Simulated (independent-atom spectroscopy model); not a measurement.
**Microprobe k-ratios of LaFeO₃**

Material: LaFeO₃, density 6.848 g/cm³ (from a cell in the Crystallography Open Database). k-ratios are calculated against notional pure-element standards by Monte Carlo with 8000 tracks; absorption is included, secondary fluorescence is not, and H to Be give no line. Absorption of lines under 1 keV comes from tables that are poor there, so their k-ratios are uncertain by tens of per cent; lines near an edge of the matrix are ill-defined too.

Beam 20 keV at normal incidence, take-off angle 40°.

| line | mass share (%) | k-ratio | k / mass fraction | escaping fraction | mean depth (nm) |
| --- | --- | --- | --- | --- | --- |
| La Lα | 57.2 | 0.518 | 0.91 | 0.92 | 370 |
| Fe Kα | 23.0 | 0.216 | 0.94 | 0.88 | 340 |
| O Kα | 19.8 | 0.129 | 0.65 | 0.27 | 450 |

Run: 0.99 s of CPU time on 1 thread of Intel(R) Xeon(R) Processor @ 2.60GHz (shared host), peak memory 0.87 GiB. The time includes the standards where they had not yet been cached.
